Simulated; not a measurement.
A surface is cut from this relaxed crystal of Ta2C:

```cif
data_structure
_symmetry_space_group_name_H-M 'P-3m1'
_symmetry_Int_Tables_number 164
_cell_length_a 3.1102
_cell_length_b 3.1102
_cell_length_c 4.9423
_cell_angle_alpha 90.000
_cell_angle_beta 90.000
_cell_angle_gamma 120.000
_cell_volume 41.40
loop_
_atom_site_label
_atom_site_type_symbol
_atom_site_symmetry_multiplicity
_atom_site_Wyckoff_symbol
_atom_site_fract_x
_atom_site_fract_y
_atom_site_fract_z
_atom_site_occupancy
Ta1 Ta 2 d 0.33333 0.66667 0.25356 1
C1 C 1 a 0.00000 0.00000 0.00000 1
```

Miller indices refer to the conventional cell of P-3m1 (No. 164), a = 3.110 Å, b = 3.110 Å, c = 4.942 Å, α = 90.00°, β = 90.00°, γ = 120.00°.

Computed with DFT r2SCAN, scalar-relativistic, plane waves, PAW. Cutoff 500 eV, Gaussian smearing of 0.10 eV, no spin polarisation. A dipole correction acts along the normal.

The slab isn't stoichiometric, so its surface energy depends on the chemical potentials; it is given with the excess atoms taken from the element's standard state, a limit at which the compound may itself be unstable, so the figure can be too low.

A relaxed slab with low-index faces, about a nanometre thick, has these properties:

- Surface energy with the excess atoms taken from the elements: 5.23 J/m²
- Work function: 6.52 eV

(1) Which low-index plane was cut, and which atoms end it?

Spin-orbit coupling is left out, which matters for the bands of heavy elements.

## Answers

(1) The (001) plane, with C in the top plane and C in the bottom one as cut, before relaxation. The planes from bottom to top: C, Ta, Ta, C, Ta, Ta, C.

Run times: 6 of the runs behind this took 5.5 s to 4 min of wall time each (median 26 s), on one thread of Arm Neoverse V1 (where recorded). Among them: r2SCAN single point (2 runs, 3 to 7 atoms), 11 to 41 s each; r2SCAN cell relaxation (3 atoms), 2.2 min; r2SCAN relaxation (7 atoms), 4 min. Each time covers all that its run computed. Some hosts were shared, and the program was a development build.
